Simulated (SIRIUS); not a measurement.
Input of a SIRIUS 7.12.0 run:

File sirius.json:

```json
{
  "control": {
    "processing_unit": "cpu",
    "std_evp_solver_name": "lapack",
    "gen_evp_solver_name": "lapack",
    "verbosity": 2,
    "print_forces": true,
    "ortho_rf": true,
    "use_second_variation": true,
    "rmt_max": 3.0,
    "num_bands_to_print": 24,
    "save_wf": true
  },
  "parameters": {
    "electronic_structure_method": "full_potential_lapwlo",
    "xc_functionals": ["XC_GGA_X_PBE", "XC_GGA_C_PBE"],
    "core_relativity": "dirac",
    "valence_relativity": "iora",
    "num_fv_states": 25,
    "smearing": "fermi_dirac",
    "smearing_width": 0.0018374661,
    "pw_cutoff": 20,
    "gk_cutoff": 3.46,
    "lmax_apw": 10,
    "lmax_rho": 8,
    "lmax_pot": 8,
    "num_mag_dims": 0,
    "auto_rmt": 0,
    "ngridk": [8, 8, 8],
    "shiftk": [0, 0, 0],
    "num_dft_iter": 80,
    "energy_tol": 1e-07,
    "density_tol": 1e-05,
    "use_symmetry": true
  },
  "settings": {"tol_ne": 1e-10},
  "iterative_solver": {"type": "exact"},
  "mixer": {"type": "anderson", "beta": 0.5, "max_history": 8},
  "unit_cell": {
    "lattice_vectors": [[6.1472790834, 0.0, 0.0], [0.0, 6.1472790834, 0.0], [0.0, 0.0, 6.1472790834]],
    "atom_types": ["Ru", "Zr"],
    "atom_files": {"Ru": "Ru.json", "Zr": "Zr.json"},
    "atoms": {"Ru": [[0.0, 0.0, 0.0]], "Zr": [[0.5, 0.5, 0.5]]}
  }
}
```

Ru.json

```json
{
  "name": "ruthenium",
  "symbol": "Ru",
  "number": 44,
  "mass": 101.07,
  "rmin": 1e-06,
  "rmt": 2.54,
  "nrmt": 800,
  "rinf": 16.17,
  "core": "1s2s2p3s3p3d",
  "valence": [
    {"basis": [{"enu": 0.16, "dme": 0, "n": 0, "auto": 0}, {"enu": 0.16, "dme": 1, "n": 0, "auto": 0}]},
    {"l": 0, "n": 1, "basis": [{"enu": 0.26, "dme": 0, "n": 0, "auto": 0}]},
    {"l": 1, "n": 2, "basis": [{"enu": 0.26, "dme": 0, "n": 0, "auto": 0}]},
    {"l": 2, "n": 3, "basis": [{"enu": 0.26, "dme": 0, "n": 0, "auto": 0}]},
    {"l": 3, "n": 4, "basis": [{"enu": 0.26, "dme": 0, "n": 0, "auto": 0}]}
  ],
  "lo": [
    {"l": 0, "basis": [{"enu": 0.26, "dme": 0, "n": 0, "auto": 0}, {"enu": 0.26, "dme": 1, "n": 0, "auto": 0}]},
    {
      "l": 0,
      "basis": [{"enu": -2.3755, "dme": 0, "n": 4, "auto": 1}, {"enu": -2.3755, "dme": 1, "n": 4, "auto": 1}]
    },
    {
      "l": 0,
      "basis": [{"enu": -2.3755, "dme": 1, "n": 4, "auto": 1}, {"enu": 0.26, "dme": 0, "n": 0, "auto": 0}]
    },
    {"l": 0, "basis": [{"enu": 0.26, "dme": 0, "n": 0, "auto": 0}, {"enu": 2.74, "dme": 0, "n": 0, "auto": 0}]},
    {"l": 1, "basis": [{"enu": 0.26, "dme": 0, "n": 0, "auto": 0}, {"enu": 0.26, "dme": 1, "n": 0, "auto": 0}]},
    {
      "l": 1,
      "basis": [{"enu": -1.2822, "dme": 0, "n": 4, "auto": 1}, {"enu": -1.2822, "dme": 1, "n": 4, "auto": 1}]
    },
    {
      "l": 1,
      "basis": [{"enu": -1.2822, "dme": 1, "n": 4, "auto": 1}, {"enu": 0.26, "dme": 0, "n": 0, "auto": 0}]
    },
    {"l": 1, "basis": [{"enu": 0.26, "dme": 0, "n": 0, "auto": 0}, {"enu": 3.112, "dme": 0, "n": 0, "auto": 0}]},
    {"l": 2, "basis": [{"enu": 0.26, "dme": 0, "n": 0, "auto": 0}, {"enu": 0.26, "dme": 1, "n": 0, "auto": 0}]},
    {"l": 2, "basis": [{"enu": 0.26, "dme": 1, "n": 0, "auto": 0}, {"enu": 0.26, "dme": 2, "n": 0, "auto": 0}]},
    {"l": 2, "basis": [{"enu": 0.26, "dme": 0, "n": 0, "auto": 0}, {"enu": 2.678, "dme": 0, "n": 0, "auto": 0}]},
    {"l": 3, "basis": [{"enu": 0.26, "dme": 0, "n": 0, "auto": 0}, {"enu": 0.26, "dme": 1, "n": 0, "auto": 0}]},
    {"l": 3, "basis": [{"enu": 0.26, "dme": 0, "n": 0, "auto": 0}, {"enu": 2.957, "dme": 0, "n": 0, "auto": 0}]}
  ],
  "free_atom": [... radial grid and density of the free atom, the start of the SCF ...]
}
```

File Zr.json:

```json
{
  "name": "zirconium",
  "symbol": "Zr",
  "number": 40,
  "mass": 91.224,
  "rmin": 1e-06,
  "rmt": 2.54,
  "nrmt": 800,
  "rinf": 17.42,
  "core": "1s2s2p3s3p3d",
  "valence": [
    {"basis": [{"enu": 0.16, "dme": 0, "n": 0, "auto": 0}, {"enu": 0.16, "dme": 1, "n": 0, "auto": 0}]},
    {"l": 0, "n": 1, "basis": [{"enu": 0.26, "dme": 0, "n": 0, "auto": 0}]},
    {"l": 1, "n": 2, "basis": [{"enu": 0.26, "dme": 0, "n": 0, "auto": 0}]},
    {"l": 2, "n": 3, "basis": [{"enu": 0.26, "dme": 0, "n": 0, "auto": 0}]},
    {"l": 3, "n": 4, "basis": [{"enu": 0.26, "dme": 0, "n": 0, "auto": 0}]}
  ],
  "lo": [
    {"l": 0, "basis": [{"enu": 0.26, "dme": 0, "n": 0, "auto": 0}, {"enu": 0.26, "dme": 1, "n": 0, "auto": 0}]},
    {
      "l": 0,
      "basis": [{"enu": -1.6012, "dme": 0, "n": 4, "auto": 1}, {"enu": -1.6012, "dme": 1, "n": 4, "auto": 1}]
    },
    {
      "l": 0,
      "basis": [{"enu": -1.6012, "dme": 1, "n": 4, "auto": 1}, {"enu": 0.26, "dme": 0, "n": 0, "auto": 0}]
    },
    {"l": 0, "basis": [{"enu": 0.26, "dme": 0, "n": 0, "auto": 0}, {"enu": 2.74, "dme": 0, "n": 0, "auto": 0}]},
    {"l": 1, "basis": [{"enu": 0.26, "dme": 0, "n": 0, "auto": 0}, {"enu": 0.26, "dme": 1, "n": 0, "auto": 0}]},
    {
      "l": 1,
      "basis": [{"enu": -0.7959, "dme": 0, "n": 4, "auto": 1}, {"enu": -0.7959, "dme": 1, "n": 4, "auto": 1}]
    },
    {
      "l": 1,
      "basis": [{"enu": -0.7959, "dme": 1, "n": 4, "auto": 1}, {"enu": 0.26, "dme": 0, "n": 0, "auto": 0}]
    },
    {"l": 1, "basis": [{"enu": 0.26, "dme": 0, "n": 0, "auto": 0}, {"enu": 3.112, "dme": 0, "n": 0, "auto": 0}]},
    {"l": 2, "basis": [{"enu": 0.26, "dme": 0, "n": 0, "auto": 0}, {"enu": 0.26, "dme": 1, "n": 0, "auto": 0}]},
    {"l": 2, "basis": [{"enu": 0.26, "dme": 1, "n": 0, "auto": 0}, {"enu": 0.26, "dme": 2, "n": 0, "auto": 0}]},
    {"l": 2, "basis": [{"enu": 0.26, "dme": 0, "n": 0, "auto": 0}, {"enu": 2.678, "dme": 0, "n": 0, "auto": 0}]},
    {"l": 3, "basis": [{"enu": 0.26, "dme": 0, "n": 0, "auto": 0}, {"enu": 0.26, "dme": 1, "n": 0, "auto": 0}]},
    {"l": 3, "basis": [{"enu": 0.26, "dme": 0, "n": 0, "auto": 0}, {"enu": 2.957, "dme": 0, "n": 0, "auto": 0}]}
  ],
  "free_atom": [... radial grid and density of the free atom, the start of the SCF ...]
}
```

sirius_start.json

```json
{
  "control": {
    "processing_unit": "cpu",
    "std_evp_solver_name": "lapack",
    "gen_evp_solver_name": "lapack",
    "verbosity": 1,
    "print_forces": false,
    "ortho_rf": true,
    "use_second_variation": true,
    "rmt_max": 3.0,
    "num_bands_to_print": 24,
    "save_wf": false
  },
  "parameters": {
    "electronic_structure_method": "full_potential_lapwlo",
    "xc_functionals": ["XC_LDA_X", "XC_LDA_C_PW"],
    "core_relativity": "dirac",
    "valence_relativity": "iora",
    "num_fv_states": 25,
    "smearing": "fermi_dirac",
    "smearing_width": 0.0055123983,
    "pw_cutoff": 20,
    "gk_cutoff": 2.77,
    "lmax_apw": 10,
    "lmax_rho": 8,
    "lmax_pot": 8,
    "num_mag_dims": 0,
    "auto_rmt": 0,
    "ngridk": [3, 3, 3],
    "shiftk": [0, 0, 0],
    "num_dft_iter": 30,
    "energy_tol": 0.01,
    "density_tol": 0.05,
    "use_symmetry": true
  },
  "settings": {"tol_ne": 1e-10},
  "iterative_solver": {"type": "exact"},
  "mixer": {"type": "anderson", "beta": 0.5, "max_history": 8},
  "unit_cell": {
    "lattice_vectors": [[6.1472790834, 0.0, 0.0], [0.0, 6.1472790834, 0.0], [0.0, 0.0, 6.1472790834]],
    "atom_types": ["Ru", "Zr"],
    "atom_files": {"Ru": "Ru.json", "Zr": "Zr.json"},
    "atoms": {"Ru": [[0.0, 0.0, 0.0]], "Zr": [[0.5, 0.5, 0.5]]}
  }
}
```

Potentials or basis: all-electron FP-LAPW, apw+lo standard.

Command:

```console
$ OMP_NUM_THREADS=1 sirius.scf --input=sirius_start.json --output=start.json
$ OMP_NUM_THREADS=1 sirius.scf --input=sirius.json --output=output.json --task=1
```

(1) What does it give for the band gap on the k mesh?

Answers

(1) none (metal or under the smearing width).

Run time: the PBE single point behind this (2 atoms in its input) took 72 s of wall time on one thread of Arm Neoverse V1. The host was shared with other jobs, which can slow a run.
